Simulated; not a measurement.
## Sb: equation of state with r2SCAN

Crystal: Sb.

```
Sb
1.0
     2.15420    1.24373    3.75800
    -2.15420    1.24373    3.75800
     0.00000   -2.48746    3.75800
Sb
2
Cartesian
  0.0000 0.0000 8.6416
  0.0000 0.0000 2.6324
```

```json
{"Program": "unnamed code", "Task": "equation of state", "Functional": "r2SCAN", "Potentials or basis": "all-electron LAPW, scalar-relativistic", "Basis error allowed": "0.001 eV/atom", "k mesh": "8 × 8 × 8", "Occupations": "fermi-dirac, width 0.05 eV", "Spin": "no spin polarisation"}
```

| Item | Value |
| --- | --- |
| Equilibrium volume | 31.08 Å³/atom |
| Bulk modulus at fixed shape and positions | 54 GPa |
| Pressure derivative of the bulk modulus | 4.7 |

Energy against volume, from the lowest point:
| volume (Å³/atom) | energy (meV/atom) |
| --- | --- |
| 28.393 | 46.45 |
| 28.998 | 26.64 |
| 29.602 | 12.71 |
| 30.206 | 4.02 |
| 30.810 | 0.00 |
| 31.414 | 0.18 |
| 32.018 | 4.11 |

All runs of the series together: 2.1 min on 1 thread of Arm Neoverse V2 (shared host).

Caveat: the cell was scaled at fixed shape and fractional positions, which overstates the stiffness of a crystal with free parameters, most of all of layers and chains. The run has no spin-orbit coupling, so splittings on Sb are missing.
